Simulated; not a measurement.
# Ta2O5 (Pmmm): settings compared

The runs below take Ta2O5 through relaxation of cell and atoms, with revPBE+D3(BJ), revPBE.

All numbers are computed with an electronic-structure code; they aren't measurements. Logs are shortened: lines on timing, memory, paths and dates and some standing lists are left out, and cuts for length are marked.

### 1 Starting point

Symmetry: Pmmm, No. 47, orthorhombic system. The conventional cell has a = 3.677 Å, b = 3.897 Å, c = 6.217 Å, α = 90.00°, β = 90.00°, γ = 90.00°. Ta (site symmetry mmm) is surrounded by 6 O at 1.84 to 1.98 Å. Ta (site symmetry mmm) has 6 O at 1.95 to 2.16 Å as nearest neighbours. Around O (site symmetry mmm) lie 2 Ta at 1.95 Å. Around O (site symmetry mmm) lie 2 Ta at 1.84 Å. O (site symmetry mmm) is surrounded by 2 Ta at 1.95 Å. O (site symmetry mm2) is surrounded by 3 Ta at 1.98 to 2.16 Å and 1 O at 2.25 Å.

### 2 Relaxation of cell and atoms, revPBE+D3(BJ)

input.yaml

```yaml
crystal:
  lattice:
    - [3.677, 0.0, 0.0]
    - [0.0, 3.897, 0.0]
    - [0.0, 0.0, 6.217]
  atoms:
    - { symbol: Ta, position: [0.0, 0.0, 0.0] }
    - { symbol: Ta, position: [0.5, 0.0, 0.5] }
    - { symbol: O, position: [0.0, 0.5, 0.0] }
    - { symbol: O, position: [0.5, 0.0, 0.0] }
    - { symbol: O, position: [0.5, 0.5, 0.5] }
    - { symbol: O, position: [0.0, 0.0, 0.681] }
    - { symbol: O, position: [0.0, 0.0, 0.319] }
hamiltonian:
  xc: revpbe
  pseudopotentials: { kind: paw }
  dispersion: d3bj
kpoints:
  mp_grid: { grid: [7, 7, 5] }
scf:
  occupations: { method: fermi_dirac, width: 0.05 }
output:
  forces: true
  stress: true
  eigenvalues: true
  write_density: true
  write_potential: true
  elf: true
  volumetric_format: npy
relax:
  f_tol: 0.01
  max_steps: 40
  cell: { stress_tol: 0.05 }
```

Potentials or basis: built-in PAW.

On the command line:

```console
$ dft run input.yaml --threads 4 --pin off --max-ram 11264MiB --backend cpu --events-out ev --progress --plain --runs-dir out
```

What it wrote:

```text
Warning: RAYON_NUM_THREADS=4 ignored (pool sized by the plan → 4); use --threads N
Engine: dft, aarch64-unknown-linux-gnu
Pseudopotentials: kind: paw
Pseudopotential: Ta, paw, valence charge 13, recommended cutoff 420 eV (normal), Ta.paw
Pseudopotential: O, paw, valence charge 6, recommended cutoff 420 eV (normal), O.paw
Functional definition: revPBE
  parameter kappa = 1.245
  parameter beta = 0.06672455060314922
  exchange = pbe_x(kappa = kappa, mu = beta*pi^2/3)
  correlation = pbe_c(beta = beta)
Crystal: 7 atoms, lattice volume = 89.085 Å³
Basis set: ecut = 420 eV, 1749 PW (Γ), exchange–correlation on 50×54×90 points (8 copies of the dense FFT grid, shifted against one another)
Bands: 35, of which v1, the nominal top of the filled ones, is band 28 counted from 1 (27 counted from 0)
Symmetry: 8 space group operations
Space group: Pmmm (ITA 47), of the structure as read, at distance tolerance 4.5e-5 Å
k-points: 48 of 245
Non-local potential: Ta, projectors of the file, l = 0: 3, l = 1: 2, l = 2: 2, l = 3: 1
Non-local potential: O, projectors of the file, l = 0: 2, l = 1: 2, l = 2: 1
PAW form: soft (Blöchl's): semilocal exchange-correlation on the pseudo side does not see the compensation charge
PAW frozen core: Ta, regenerated for the run's functional, and the local potential with it (the file was generated under x = pbe(κ = 0.804, μ = 0.2195149727645171), c = pbe(β = 0.06672455060314922))
PAW frozen core: O, regenerated for the run's functional, and the local potential with it (the file was generated under x = pbe(κ = 0.804, μ = 0.2195149727645171), c = pbe(β = 0.06672455060314922))
PAW one-centre angular grid: Ta, 590 points (default); XC on 64 Gauss nodes
PAW one-centre angular grid: O, 110 points (default); XC on 64 Gauss nodes
Initial density: superposition of atomic densities (neutral atoms: chi_scale 0, normalization atom), corrected by the library's trained network
Initial wavefunctions: pseudopotential atomic-orbital guess
Functional: x = revpbe(κ = 1.245, μ = 0.2195149727645171), c = pbe(β = 0.06672455060314922)
SCF iter   1: F=—  HF=-22733.494157 eV  |F-HF|=—  |Δ(HF+E_count)|=         —  Δρ=9.47e-3  dr2=1.01e-1  ethr=1.77e-3  ⟨swp⟩=5.8  Hψ=7000  notcnv=0  defer=1
preconditioner: auto → Resta (q_TF=auto, 2.525 Å⁻¹)  ε∞=6.2  [insulator: Δε(μ)=0.736 eV  Ē_g=10.946 eV  σ=0.050 eV  W_gap=1.00  n_scr=20 (ndim 8)  ℏωp=24.9 eV  f_vac=0.093  D(μ)=0.00/eV (n_scr^D=0)  ε∞_Penn≈6.2]
SCF iter   2: F=—  HF=-22733.477587 eV  |F-HF|=—  |Δ(HF+E_count)|=   1.66e-2  Δρ=4.69e-3  dr2=1.53e-2  ethr=1.80e-4  ⟨swp⟩=2.2  Hψ=2895  notcnv=0  defer=50
SCF iter   3: F=—  HF=-22733.476595 eV  |F-HF|=—  |Δ(HF+E_count)|=   9.92e-4  Δρ=2.32e-3  dr2=5.91e-3  ethr=2.73e-5  ⟨swp⟩=2.3  Hψ=2255  notcnv=0  defer=50
SCF iter   4: F=—  HF=-22733.476651 eV  |F-HF|=—  |Δ(HF+E_count)|=   5.59e-5  Δρ=6.27e-4  dr2=3.79e-4  ethr=1.06e-5  ⟨swp⟩=2.1  Hψ=2459  notcnv=0  defer=50
SCF iter   5: F=—  HF=-22733.476774 eV  |F-HF|=—  |Δ(HF+E_count)|=   1.23e-4  Δρ=4.83e-4  dr2=1.78e-4  ethr=6.77e-7  ⟨swp⟩=2.0  Hψ=2826  notcnv=0  defer=50
SCF iter   6: F=—  HF=-22733.476783 eV  |F-HF|=—  |Δ(HF+E_count)|=   9.77e-6  Δρ=1.12e-4  dr2=1.05e-5  ethr=3.18e-7  ⟨swp⟩=2.0  Hψ=2443  notcnv=0  defer=50
SCF iter   7: F=—  HF=-22733.476913 eV  |F-HF|=—  |Δ(HF+E_count)|=   1.30e-4  Δρ=9.37e-5  dr2=6.08e-6  ethr=1.88e-8  ⟨swp⟩=2.3  Hψ=2969  notcnv=0  defer=50
SCF iter   8: F=—  HF=-22733.476914 eV  |F-HF|=—  |Δ(HF+E_count)|=   5.68e-7  Δρ=2.38e-5  dr2=4.19e-7  ethr=1.09e-8  ⟨swp⟩=2.0  Hψ=2480  notcnv=0  defer=50
SCF iter   9: F=-22733.476915 eV  HF=-22733.476915 eV  |F-HF|=3.36e-8  |Δ(HF+E_count)|=   6.12e-7  Δρ=7.67e-6  dr2=6.88e-8  ethr=1.79e-10  ⟨swp⟩=13.5  Hψ=12527  notcnv=0
SCF 1 converged in 9 iterations: F = -22733.476915 eV  dr2 = 6.88e-8
relax step   1: F+E_penalty+E_count = -22733.47691458 eV  Δ(F+E_penalty+E_count) = +0.000e0 eV  max|allowed force component| = 8.573e-1 eV/Å  Δτ_max = 0.0000 Å  P = +6.411 GPa  Ω = 89.085 Å³  (9 SCF iters, dr2 threshold 1.00e-7 eV, accepted)
Crystal: 7 atoms, lattice volume = 92.514 Å³
Basis set: ecut = 420 eV, 1809 PW (Γ), exchange–correlation on 50×54×90 points (8 copies of the dense FFT grid, shifted against one another)
Initial density: handed on by an earlier stage of this run
Initial wavefunctions: those handed on with the density
iter 1 solved again at ethr=1.11e-4 eV; its pass at ethr=3.10e-3 eV (dr2=6.22e-2 eV) is discarded
SCF iter   1: F=—  HF=-22733.645995 eV  |F-HF|=—  |Δ(HF+E_count)|=         —  Δρ=8.60e-3  dr2=6.35e-2  ethr=1.11e-4  ⟨swp⟩=1.6  Hψ=9471  notcnv=0
preconditioner: auto → Resta (q_TF=auto, 2.509 Å⁻¹)  ε∞=6.3  [insulator: Δε(μ)=0.284 eV  Ē_g=10.639 eV  σ=0.050 eV  W_gap=0.87  n_scr=20 (ndim 8)  ℏωp=24.4 eV  f_vac=0.114  D(μ)=0.19/eV (n_scr^D=0)  ε∞_Penn≈6.3]
[... 94 lines left out ...]
SCF iter   4: F=—  HF=-22733.664056 eV  |F-HF|=—  |Δ(HF+E_count)|=  8.29e-10  Δρ=4.98e-6  dr2=9.05e-9  ethr=6.14e-11  ⟨swp⟩=1.9  Hψ=1947  notcnv=0
SCF iter   5: F=—  HF=-22733.664056 eV  |F-HF|=—  |Δ(HF+E_count)|=   3.57e-9  Δρ=1.46e-6  dr2=1.14e-9  ethr=1.62e-11  ⟨swp⟩=2.1  Hψ=2330  notcnv=0
SCF iter   6: F=—  HF=-22733.664056 eV  |F-HF|=—  |Δ(HF+E_count)|=  1.75e-10  Δρ=1.09e-6  dr2=3.93e-10  ethr=2.04e-12  ⟨swp⟩=2.0  Hψ=2718  notcnv=0
SCF iter   7: F=—  HF=-22733.664056 eV  |F-HF|=—  |Δ(HF+E_count)|=  7.28e-11  Δρ=8.66e-7  dr2=2.48e-10  ethr=1.00e-12  ⟨swp⟩=1.0  Hψ=1680  notcnv=0
SCF iter   8: F=—  HF=-22733.664056 eV  |F-HF|=—  |Δ(HF+E_count)|=  2.91e-11  Δρ=6.51e-7  dr2=1.41e-10  ethr=1.00e-12  ⟨swp⟩=1.0  Hψ=1680  notcnv=0
SCF iter   9: F=—  HF=-22733.664056 eV  |F-HF|=—  |Δ(HF+E_count)|=  2.91e-11  Δρ=4.83e-7  dr2=7.49e-11  ethr=1.00e-12  ⟨swp⟩=1.0  Hψ=1680  notcnv=0
SCF iter  10: F=-22733.664056 eV  HF=-22733.664056 eV  |F-HF|=0.00e0  |Δ(HF+E_count)|=  1.82e-11  Δρ=1.69e-8  dr2=1.75e-13  ethr=1.00e-12  ⟨swp⟩=6.0  Hψ=7488  notcnv=0
SCF 10 converged in 10 iterations: F = -22733.664056 eV  dr2 = 1.75e-13
relax step  10: F+E_penalty+E_count = -22733.66405638 eV  Δ(F+E_penalty+E_count) = -9.741e-5 eV  max|allowed force component| = 1.058e-4 eV/Å  Δτ_max = 0.0000 Å  P = +0.000 GPa  Ω = 92.659 Å³  stress off target by 9.02e-4 GPa  SCF on the basis re-selected at this cell (its energy is not comparable with the rows above)  (10 SCF iters)
basis re-selected at this cell: Δ(F+E_penalty+E_count) = -9.741e-5 eV, ΔP = +0.000 GPa vs the last step (what re-selecting the basis moved, of the pressure what is left beyond the Pulay correction that the steps carried, after the strain that the cell walked since its last selection, with what the two solves' SCF thresholds leave and, on support functions, any second-order correction that the steps lacked; it is no measure of the basis error at this ecutwfc). This SCF's stress stands 9.02e-4 GPa from its target on what of the cell is left free (relax.cell.stress_tol is 5.00e-2 GPa) and its largest allowed force component is 1.06e-4 eV/Å (relax.f_tol is 1.00e-2 eV/Å): within both
SCF converged after 10 iterations
Free energy (F): -22733.664056 eV
Harris-Foulkes:  -22733.664056 eV  (|F-HF|=0.00e0)
Internal energy: -22733.663666 eV  (E = F + TS)
E sigma→0 (E₀):  -22733.663861 eV
Entropy (-TS):   -0.000390 eV (-0.056 meV/atom)
Fermi energy:    8.950148 eV
--- Per-component energies (eV) ---
  E_band       = -497.996409
  E_kinetic    = 1600.772120
  E_local      = -3813.958996  (includes V_loc(G=0)·N_el)
  E_nonlocal   = 262.983398
  E_hartree    = 1363.908612
  E_xc         = -804.373265
  E_vxc        = -874.446194  (∫ρ·V_xc dr)
  E_paw        = -17606.106225  (= ΣΔE_a)
  E_vpaw       = -401.176610  (= ΣTr[D̂ρ^β])
  E_aug_tail   = 0.012641  (compensation charges beyond the density's cutoff)
  E_ewald      = -3734.311127
  E_disp       = -2.474913  (pairwise vdW)
  E_core_change = -0.115910  (= ΣΔE_core)
  E_smearing   = -0.000390  (= −TS)
  E_closure    = 0.000000  (closes the sum)
  Σ components = -22733.664056   (vs F -22733.664056, Δ=0.00e0)
--- Forces (eV/Å), atoms counted from 1 ---
  atom   1  Ta     0.00000000     0.00000000     0.00000000
  atom   2  Ta    -0.00000000     0.00000000     0.00000000
  atom   3  O      0.00000000    -0.00000000     0.00000000
  atom   4  O      0.00000000     0.00000000     0.00000000
  atom   5  O     -0.00000000     0.00000000     0.00000000
  atom   6  O     -0.00000000    -0.00000000    -0.00010585
  atom   7  O      0.00000000     0.00000000     0.00010585
  max |Σ_I F_I| component: 1.26e-29 eV/Å
--- Stress (GPa, compression-positive) ---
       -0.000336       0.000000      -0.000000
        0.000000       0.000269       0.000000
       -0.000000       0.000000       0.000902
  P = ⅓ Tr σ = 0.0003 GPa (0.003 kbar)
--- Band table (eV; the first three rows and the last of 48) ---
  k-point 0: bands = ["-61.4055", "-58.9112", "-27.9658", "-27.6858", "-27.5702", "-25.7279", "-25.5959", "-25.3773", "-10.4678", "-10.0968", "-9.7570", "-8.4893", "-8.4438", "2.0122", "2.9973", "4.9527", "5.0592", "5.0934", "5.6767", "5.8259", "6.0360", "6.3742", "6.7174", "6.8497", "7.1172", "7.7552", "7.8927", "8.0609", "9.2860", "9.6731", "10.0104", "10.9192", "11.1717", "12.1230", "13.3517"]
  k-point 1: bands = ["-61.4055", "-58.9112", "-27.9654", "-27.6857", "-27.5702", "-25.7280", "-25.5967", "-25.3773", "-10.4255", "-10.0988", "-9.7146", "-8.6335", "-8.4202", "2.3032", "3.0470", "4.8832", "5.0692", "5.0842", "5.6642", "5.7170", "6.1133", "6.3635", "6.6741", "6.7620", "6.8007", "7.5496", "7.8847", "8.0602", "9.5024", "9.6762", "10.0940", "11.1264", "11.1665", "12.0233", "13.7735"]
  k-point 2: bands = ["-61.4055", "-58.9112", "-27.9647", "-27.6858", "-27.5701", "-25.7280", "-25.5981", "-25.3773", "-10.3561", "-10.1036", "-9.6039", "-8.8751", "-8.4138", "2.9141", "3.1373", "4.7580", "5.0328", "5.1151", "5.5676", "5.6516", "5.9058", "6.2550", "6.3446", "6.5765", "6.7362", "7.4342", "7.8726", "8.0592", "9.6813", "9.8494", "10.2457", "11.1580", "11.4856", "11.8450", "14.3489"]
  k-point 47: bands = ["-61.4035", "-58.9094", "-27.9449", "-27.7860", "-27.6649", "-25.9487", "-25.5800", "-25.4821", "-9.2571", "-9.0107", "-8.8168", "-7.9222", "-7.0523", "1.4266", "1.8459", "2.2973", "2.9369", "3.2820", "3.3430", "4.0832", "4.2781", "4.6435", "5.2736", "5.4943", "5.6309", "6.5986", "7.7614", "8.6720", "9.7415", "11.9964", "12.1449", "12.8783", "14.3163", "14.5744", "16.0579"]
--- Relaxed structure (7 steps of the walk, 7 accepted, 3 SCFs on fresh bases) ---
  F+E_penalty+E_count = -22733.66405638 eV   max|allowed force component| = 1.058e-4 eV/Å   (the final SCF, on the basis selected at the relaxed cell)
  cell:  # Å, volume = 92.6593 Å³
    - [3.687502249525194, -4.780087215789062e-34, -2.5760845343460945e-34]
    - [-5.066086450892024e-34, 3.875059674339902, 2.363189014993364e-34]
    - [-6.366539453451632e-34, 3.770065718812867e-34, 6.4845304695841035]
  atoms:
    - { symbol: Ta, position: [-1.231651607838362e-33, -5.795634610449096e-70, 3.986128991881239e-20] }
    - { symbol: Ta, position: [0.5, -1.0691058840368783e-50, 0.5] }
    - { symbol: O, position: [-1.1494021690079138e-33, 0.49999999999999994, 3.986128991881239e-20] }
    - { symbol: O, position: [0.5, -1.0694936966004517e-50, 3.986128991881263e-20] }
    - { symbol: O, position: [0.5, 0.49999999999999994, 0.5] }
    - { symbol: O, position: [9.665710408570065e-34, 1.0691058840368783e-50, 0.6795284564037104] }
    - { symbol: O, position: [6.989648526671491e-34, 0.0, 0.3204715435962896] }
```

Wall time 24 s (4 threads of Arm Neoverse V2, shared host); peak memory 0.48 GiB.

What came out:

| Property | Result |
| --- | --- |
| Free energy | -22733.6641 eV |
| Relaxed volume | 13.24 Å³/atom |
| Relaxed cell | a = 3.688 Å, b = 3.875 Å, c = 6.485 Å, α = 90.00°, β = 90.00°, γ = 90.00° |
| Space group after relaxing (to 0.05 Å) | Pmmm (No. 47) |
| Energy gained by relaxing | 26.7 meV/atom |
| Ionic steps | 10 |
| Pressure after relaxing | 0.0 GPa |
| Band gap on the k mesh | 0.50 eV, indirect (least direct gap 0.76 eV) |

The path:
```
step  energy change (eV)  largest force (eV/Å)  volume (Å³)
   1              0.0000                0.8573        89.09
   2             -0.1563                0.5069        92.51
   3             -0.1662                0.0011        92.39
   4             -0.1673                0.0028        92.41
   5             -0.1672                0.0006        92.43
   6             -0.1866                0.0009        92.43
   7             -0.1863                0.0033        92.64
   8             -0.1871                0.0032        92.64
   9             -0.1870                0.0001        92.66
  10             -0.1871                0.0001        92.66
```

Final structure:
```yaml
crystal:
  lattice:
    - [3.68750, 0.00000, 0.00000]
    - [0.00000, 3.87506, 0.00000]
    - [0.00000, 0.00000, 6.48453]
  atoms:
    - { symbol: Ta, position: [0.00000, 0.00000, 0.00000] }
    - { symbol: Ta, position: [0.50000, 0.00000, 0.50000] }
    - { symbol: O, position: [0.00000, 0.50000, 0.00000] }
    - { symbol: O, position: [0.50000, 0.00000, 0.00000] }
    - { symbol: O, position: [0.50000, 0.50000, 0.50000] }
    - { symbol: O, position: [0.00000, 0.00000, 0.67953] }
    - { symbol: O, position: [0.00000, 0.00000, 0.32047] }
```

Levels at points of the mesh, in eV from the valence-band top:
| k point | band 26 | band 27 | band 28 | band 29 | band 30 | band 31 |
| --- | --- | --- | --- | --- | --- | --- |
| (0.00, 0.00, 0.00) | -0.92 | -0.78 | -0.61 | 0.61 | 1.00 | 1.34 |

Caveat: odd divisions of the mesh miss points on the zone boundary, where band edges often lie, so the gap on the mesh can be too wide; the plane-wave basis is chosen anew once the cell has moved, so the energies of steps on either side of that aren't comparable; the pressure holds a Pulay correction of +0.6 GPa for the finite cutoff; spin-orbit coupling is left out, which moves the levels of the heavy elements; the PAW data sets come from PBE, with cores solved anew for the run's functional, which leaves a small shift of forces and pressure. Zero-point motion and thermal expansion aren't in these numbers.

### 3 Relaxation of cell and atoms, revPBE

input.yaml, as its differences from that of step 2:

```diff
@@ -16,3 +16,2 @@
   pseudopotentials: { kind: paw }
-  dispersion: d3bj
 kpoints:
@@ -25,6 +24,2 @@
   eigenvalues: true
-  write_density: true
-  write_potential: true
-  elf: true
-  volumetric_format: npy
 relax:
```

Potentials or basis: built-in PAW.

On the command line:

```console
$ dft run input.yaml --threads 4 --pin off --max-ram 11264MiB --backend cpu --events-out ev --progress --plain --runs-dir out
```

Wall time 25 s (4 threads of Arm Neoverse V1, shared host); peak memory 0.48 GiB.

The run converged. Its results:

| Item | Value |
| --- | --- |
| Free energy | -22731.2214 eV |
| Relaxed volume | 13.56 Å³/atom |
| Relaxed cell | a = 3.703 Å, b = 3.897 Å, c = 6.577 Å, α = 90.00°, β = 90.00°, γ = 90.00° |
| Space group after relaxing (to 0.05 Å) | Pmmm (No. 47) |
| Energy gained by relaxing | 46.6 meV/atom |
| Ionic steps | 9 |
| Pressure after relaxing | 0.0 GPa |
| Band gap on the k mesh | 0.49 eV, indirect (least direct gap 0.75 eV) |

The path:
| step | energy change (eV) | largest force (eV/Å) | volume (Å³) |
| --- | --- | --- | --- |
| 1 | 0.0000 | 0.8644 | 89.09 |
| 2 | -0.2679 | 0.6911 | 94.86 |
| 3 | -0.2869 | 0.0881 | 94.54 |
| 4 | -0.2901 | 0.0039 | 94.45 |
| 5 | -0.2900 | 0.0014 | 94.51 |
| 6 | -0.3250 | 0.0023 | 94.51 |
| 7 | -0.3249 | 0.0017 | 94.88 |
| 8 | -0.3248 | 0.0000 | 94.91 |
| 9 | -0.3263 | 0.0001 | 94.91 |

Final structure:
```cif
data_structure
_symmetry_space_group_name_H-M 'P 1'
_symmetry_Int_Tables_number 1
_cell_length_a 3.7030
_cell_length_b 3.8969
_cell_length_c 6.5771
_cell_angle_alpha 90.000
_cell_angle_beta 90.000
_cell_angle_gamma 90.000
_cell_volume 94.91
loop_
_atom_site_label
_atom_site_type_symbol
_atom_site_fract_x
_atom_site_fract_y
_atom_site_fract_z
_atom_site_occupancy
Ta1 Ta 0.00000 0.00000 0.00000 1
Ta2 Ta 0.50000 0.00000 0.50000 1
O1 O 0.00000 0.50000 0.00000 1
O2 O 0.50000 0.00000 0.00000 1
O3 O 0.50000 0.50000 0.50000 1
O4 O 0.00000 0.00000 0.67982 1
O5 O 0.00000 0.00000 0.32018 1
```

Levels at points of the mesh, in eV from the valence-band top:
| k point | band 25 | band 26 | band 27 | band 28 | band 29 | band 30 | band 31 | band 32 |
| --- | --- | --- | --- | --- | --- | --- | --- | --- |
| (0.00, 0.00, 0.00) | -1.56 | -0.93 | -0.82 | -0.61 | 0.58 | 0.98 | 1.30 | 2.18 |

Caveat: odd divisions of the mesh miss points on the zone boundary, where band edges often lie, so the gap on the mesh can be too wide; the plane-wave basis is chosen anew once the cell has moved, so the energies of steps on either side of that aren't comparable; the pressure holds a Pulay correction of +0.6 GPa for the finite cutoff; spin-orbit coupling is left out, which moves the levels of the heavy elements; the PAW data sets come from PBE, with cores solved anew for the run's functional, which leaves a small shift of forces and pressure.
